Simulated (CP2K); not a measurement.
**Na2Te under changes of volume**

One of the cells (32.605 Å³/atom); the others are scaled copies at fixed shape and fractional positions:

```xyz
3
Lattice="5.1718 0.0000 0.0000 2.5859 4.4789 0.0000 2.5859 1.4930 4.2227" Properties=species:S:1:pos:R:3 pbc="T T T"
Te    0.0000    0.0000    0.0000
Na    7.7577    4.4789    3.1671
Na    2.5859    1.4930    1.0557
```

| Property | Result |
| --- | --- |
| Program | CP2K 2026.2 |
| Functional | PBEsol |
| Potentials or basis | POTENTIAL_UZH Te GTH-PBE-q6, Na GTH-PBE-q9; TZVP-MOLOPT-PBE-GTH basis |
| Density cutoff | 18368 eV |
| k mesh | 6 × 6 × 6 |
| Occupations | fermi-dirac, width 0.0259 eV |
| Spin | no spin polarisation |

```tsv
volume (Å³/atom)	energy over the lowest point (meV/atom)	pressure (GPa)	gap on the mesh (eV)
30.649	8.21	1.4	2.01
31.301	3.56	0.9	1.96
31.953	0.89	0.4	1.90
32.605	0.00	0.0	1.85
33.257	0.71	-0.4	1.81
33.909	?	?	?
34.561	6.31	-1.0	1.72
```

What does the run at 33.909 Å³/atom give?

Energy over the lowest point 2.86 meV/atom; pressure -0.7 GPa; gap on the mesh 1.76 eV.

Worked out: A Birch-Murnaghan fit of order 3 (a polynomial in V^(-2/3)) to the other rows has its minimum at 32.63 Å³/atom with B0 = V·E''(V) = 19.6 GPa and B' = 4.3. It gives 2.86 meV/atom at 33.909 Å³/atom, against the run's 2.86, and -dE/dV = -0.7 GPa, against -0.7. A straight line through the other rows of the gap, of slope -2.42 eV per unit of ln V (its deformation potential), gives 1.76 eV, against the run's 1.76.

Energies are extrapolated to zero smearing.

Caveats: the potentials were made for another functional, which shifts forces and pressure; spin-orbit coupling is left out, which moves the levels of the heavy elements; the basis of atomic orbitals isn't converged, which shifts pressures, moduli and gaps.

Time and hardware: 7 timed runs behind this (PBEsol single point; inputs of 3 atoms) took 57 to 73 s of wall time each (median 62 s), on one thread of AMD EPYC 7R43 (Zen 3). Launch command: `OMP_NUM_THREADS=1 cp2k.psmp -i na2te_eos.inp -o na2te_eos.out`. The hosts were shared, so the times are rough.
